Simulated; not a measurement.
Crystal: MoSe2.

```
CELL_PARAMETERS angstrom
3.28800 0.00000 0.00000
-1.64400 2.84749 0.00000
0.00000 0.00000 12.90000
ATOMIC_POSITIONS crystal
Mo 0.66667 0.33333 0.75000
Mo 0.33333 0.66667 0.25000
Se 0.66667 0.33333 0.37500
Se 0.33333 0.66667 0.87500
Se 0.66667 0.33333 0.12500
Se 0.33333 0.66667 0.62500
```

```yaml
Program: an electronic-structure code
Task: relaxation of cell and atoms
Functional: revPBE
Potentials_or_basis: built-in PAW
Cutoff: "420 eV (not typed: the program's choice for these potentials)"
k_mesh: 9 × 9 × 2
Occupations: fermi-dirac, width 0.05 eV
Spin: no spin polarisation
```

At the start: volume 20.13 Å³/atom.

Question: Where does the relaxation end?

Answer: It ends after 22 steps and the volume is 29.82 Å³/atom (+48.1 %); space group P6_3/mmc (No. 194, to 0.05 Å).

The path:
```tsv
step	energy change (eV)	largest force (eV/Å)	volume (Å³)
1	0.0000	1.1625	120.78
2	-0.2494	0.6945	132.36
3	-0.3277	0.3413	141.42
4	-0.3910	0.1097	139.81
5	-0.4042	0.0826	142.69
6	-0.4107	0.0045	146.75
7	-0.4108	0.0009	146.72
8	-0.4298	0.0007	146.72
9	-0.4460	0.0043	152.44
10	-0.4560	0.0058	158.57
11	-0.4586	0.0022	161.92
12	-0.4588	0.0388	165.63
13	-0.4591	0.0011	165.31
14	-0.4592	0.0004	164.95
15	-0.4637	0.0001	164.95
16	-0.4649	0.0038	167.39
17	-0.4661	0.0481	173.50
18	-0.4664	0.0298	176.08
19	-0.4664	0.0030	177.92
20	-0.4664	0.0005	178.65
21	-0.4663	0.0005	178.92
22	-0.4680	0.0002	178.92
```

Final structure:
```yaml
crystal:
  lattice:
    - [3.34198, 0.00000, 0.00000]
    - [-1.67099, 2.89424, 0.00000]
    - [0.00000, 0.00000, 18.49771]
  atoms:
    - { symbol: Mo, position: [0.66667, 0.33333, 0.75000] }
    - { symbol: Mo, position: [0.33333, 0.66667, 0.25000] }
    - { symbol: Se, position: [0.66667, 0.33333, 0.34025] }
    - { symbol: Se, position: [0.33333, 0.66667, 0.84025] }
    - { symbol: Se, position: [0.66667, 0.33333, 0.15975] }
    - { symbol: Se, position: [0.33333, 0.66667, 0.65975] }
```

Caveat: the volume moved by over 15 %; the plane-wave basis is chosen anew once the cell has moved, so the energies of steps on either side of that aren't comparable; this functional lacks dispersion, which binds the layers, so the pressure and a relaxed spacing across them are unreliable, and here the layers came unbound; the volume moved by +48 % from the deposited cell, more than functionals usually miss; the PAW data sets come from PBE, with cores solved anew for the run's functional, which leaves a small shift of forces and pressure.

Cost: the revPBE cell relaxation behind this (6 atoms in its input) took 3.6 min on 2 threads of Intel Xeon at 2.5 GHz (Skylake/Cascade Lake), with a peak memory of 0.6 GiB. Command: `dft run input.yaml --threads 2 --pin off --max-ram 5632MiB --backend cpu --events-out ev --progress --plain --runs-dir out`. The host was shared with other jobs. The program was a development build.
